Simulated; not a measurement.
**InGaP2: an axial (c/a) deformation path**

One table from this session's results is given with a row withheld; the runs are named, their logs left out.

Computed with an electronic-structure code (DFT r2SCAN, scalar-relativistic, plane waves, PAW, unless a step's input says otherwise).

## The structure to begin with

The structure is trigonal, space group R3m (No. 160). Conventional cell: a = 4.055 Å, b = 4.055 Å, c = 19.903 Å, α = 90.00°, β = 90.00°, γ = 120.00°. Around In (site symmetry 3m) lie 4 P at 2.52 to 2.58 Å. Ga (site symmetry 3m) has 4 P at 2.38 to 2.45 Å in its first shell of neighbours. P (site symmetry 3m) is surrounded by 1 Ga at 2.38 Å and 3 In at 2.52 Å. P (site symmetry 3m) is surrounded by 3 Ga at 2.45 Å and 1 In at 2.58 Å.

Coordinates:

```
CELL_PARAMETERS angstrom
2.02737 1.17050 6.63434
-2.02737 1.17050 6.63434
0.00000 -2.34101 6.63434
ATOMIC_POSITIONS crystal
In 0.50025 0.50025 0.50025
Ga 0.00022 0.00022 0.00022
P 0.11958 0.11958 0.11958
P 0.62996 0.62996 0.62996
```

It goes back to an entry of the Materials Project, which need not be the stable form.

The cell is taken as given, not relaxed at this level.

The first run:

Input file input.yaml:

```yaml
crystal:
  lattice:
    - [2.0273717651, 1.1705036343, 6.6343427726]
    - [-2.0273717651, 1.1705036343, 6.6343427726]
    - [0.0, -2.3410072687, 6.6343427726]
  atoms:
    - { symbol: In, position: [0.500247, 0.500247, 0.500247] }
    - { symbol: Ga, position: [0.000219, 0.000219, 0.000219] }
    - { symbol: P, position: [0.119575, 0.119575, 0.119575] }
    - { symbol: P, position: [0.629958, 0.629958, 0.629958] }
basis:
  ecutwfc: 500
kpoints:
  mp_grid: { grid: [12, 12, 12] }
hamiltonian:
  xc: r2scan
scf:
  occupations: { method: gaussian, width: 0.05 }
output:
  forces: true
  stress: true
  eigenvalues: true
```

The run is started by

```bash
dft run input.yaml --threads 1 --pin off --max-ram 2560MiB --backend cpu --events-out ev --progress --plain --runs-dir out
```

Steps of the session up to this table: Zero of the scan; ρ = 0.850; At ρ = 1.200; ρ = 0.920; ρ = 1.100; At ρ = 0.960.

One table of the session follows, with a row left open; its other results are not shown here.

| ρ | ΔE (meV/atom) | pressure (GPa) | gap on the mesh (eV) |
| --- | --- | --- | --- |
| 0.850 | 218.5 | 1.7 | 0.64 |
| 0.920 | ? | ? | ? |
| 0.960 | 12.5 | -1.7 | 0.90 |
| 1.000 | 0.0 | -1.9 | 0.95 |
| 1.100 | 58.5 | -1.1 | 0.67 |
| 1.200 | 198.7 | 1.1 | 0.00 |

Q: Estimate the row for ρ = 0.920 from the others.

Worked estimate for «ΔE (meV/atom)». A straight line through the neighbours (0.850, 218.5) and (0.960, 12.5) gives 218.5 + (12.5 − 218.5) × (0.920 − 0.850) / (0.960 − 0.850) = 87.4; a parabola fitted to 3 rows on both sides gives 58.3.

The run gave: ΔE (meV/atom): 53.6; pressure (GPa): -1.0; gap on the mesh (eV): 0.82. In «ΔE (meV/atom)» the line misses by +33.8 and the parabola by +4.7.

Where the gap reads zero, the mesh chosen for the insulator is on the coarse side.

Cost: 6 of the runs behind this (r2SCAN single point; inputs of 4 atoms) took 87 s to 2.1 min of wall time each (median 1.7 min), on one thread of Arm Neoverse V1. The hosts were shared, and the program was a development build.
